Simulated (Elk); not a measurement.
MnO: TDDFT spectrum with LDA

Crystal: MnO.

```xyz
2
Lattice="0.0000 2.2239 2.2239 2.2239 0.0000 2.2239 2.2239 2.2239 0.0000" Properties=species:S:1:pos:R:3 pbc="T T T"
Mn    0.0000    0.0000    0.0000
O     2.2239    2.2239    2.2239
```

The cell is a database's computed one.

| Item | Value |
| --- | --- |
| Program | Elk 11.2.3 (patched build) |
| Task | TDDFT spectrum |
| Functional | LDA |
| Potentials or basis | APW+lo default |
| k mesh | 8 × 8 × 8 |
| Occupations | fermi-dirac, width 0.1 eV |
| Spin | collinear spin, ferromagnetic start |
| Seed fields in the spheres | [4.0, 0.0] a.u. |
| tasks | [0, 120, 121, 320] |
| Muffin-tin radii | Mn 2.29, O 1.72 bohr |
| nempty | 12 |
| epspot | 1e-06 |
| epsengy | 1e-05 |
| maxscl | 120 |
| fxctype | 210 |
| gmaxrf | 3 |
| lmaxi | 2 |
| ngridq | 8 × 8 × 8 |
| spinpol | yes |
| reducebf | 0.5 |
| wplot | 120,100,0,0,0.6 |
| optcomp | [[1, 1]] |

| Property | Result |
| --- | --- |
| Band gap on the k mesh | none (metal or under the smearing width) |
| Net moment | 4.60 μB per cell |
| Site moments | Mn +4.18; O +0.20 μB |
| Density of states at the Fermi level | 1.06 states/eV per cell |

Levels at points of the mesh, in eV from the Fermi level:
Spin up:
```
           k point  band 9  band 10  band 11  band 12  band 13  band 14  band 15  band 16  band 17  band 18
(0.00, 0.00, 0.00)   -3.04    -3.04    -3.04    -2.54    -2.54    -0.44    14.22    16.31    16.31    16.32
(0.50, 0.00, 0.00)   -2.12    -2.12    -1.72     0.32     0.32     3.48     7.68    11.87    11.87    18.44
(0.50, 0.50, 0.00)   -4.06    -2.10    -1.83    -1.83    -1.73     4.98     7.77    10.43    13.56    13.57
```
Spin down:
```csv
k point,band 5,band 6,band 7,band 8,band 9,band 10,band 11,band 12
"(0.00, 0.00, 0.00)",-19.58,-3.38,-3.38,-3.38,0.46,0.46,0.46,0.62
"(0.50, 0.00, 0.00)",-18.58,-7.45,-4.91,-4.91,1.67,1.70,1.70,3.44
"(0.50, 0.50, 0.00)",-18.63,-6.45,-4.36,-4.36,-1.09,1.71,1.94,2.14
```

Dielectric function (mean over the directions given):
| energy (eV) | real part | imaginary part |
| --- | --- | --- |
| 0.27 | -9.58 | 20.21 |
| 0.68 | 1.79 | 3.68 |
| 1.09 | 3.77 | 1.14 |
| 1.50 | 4.89 | 0.44 |
| 1.90 | 6.03 | 0.92 |
| 2.31 | 7.04 | 3.11 |
| 2.72 | 4.48 | 1.64 |
| 3.13 | 5.34 | 1.87 |
| 3.54 | 4.61 | 1.53 |
| 3.95 | 6.63 | 1.95 |
| 4.35 | 5.26 | 3.23 |
| 4.76 | 5.76 | 3.65 |
| 5.17 | 5.99 | 5.76 |
| 5.58 | 3.71 | 4.33 |
| 5.99 | 4.36 | 6.43 |
| 6.39 | 2.31 | 6.53 |
| 6.80 | 1.56 | 5.23 |
| 7.21 | 0.35 | 5.56 |
| 7.62 | 0.45 | 4.18 |
| 8.03 | 0.43 | 2.88 |
| 8.44 | 0.02 | 2.84 |
| 8.84 | 1.39 | 2.39 |
| 9.25 | 1.44 | 2.08 |
| 9.66 | 1.28 | 2.68 |
| 10.07 | 1.77 | 2.53 |
| 10.48 | 0.60 | 2.71 |
| 10.88 | 0.89 | 2.86 |
| 11.29 | 0.45 | 2.52 |
| 11.70 | 0.80 | 1.64 |
| 12.11 | 1.06 | 1.77 |
| 12.52 | 0.64 | 2.12 |
| 12.93 | 0.36 | 1.87 |
| 13.33 | 0.89 | 1.48 |
| 13.74 | 1.06 | 1.90 |
| 14.15 | 0.59 | 2.30 |
| 14.56 | 0.92 | 1.87 |
| 14.97 | 0.47 | 2.53 |
| 15.37 | 0.14 | 2.34 |
| 15.78 | -0.22 | 2.24 |
| 16.19 | -0.33 | 1.76 |

Run time: 8.3 min on 4 threads of Arm Neoverse N1, on a shared host, peak memory 0.16 GiB.

Caveat: the basis isn't converged for spectra; the basis is light, so values aren't converged; no other magnetic states were tried; this program's response values are known to be off in such a case and aren't listed; spectra need much finer meshes, so this one isn't converged; the intraband (Drude) part of a metal's response may be missing; a cell with one magnetic atom can't hold antiferromagnetic order, which such compounds often take; semilocal functionals often make such compounds metallic where correlation or magnetic order opens a gap, which also shifts bond lengths. With open d or f shells a metallic result of LDA can be an artefact of self-interaction; +U or a hybrid may open a gap.
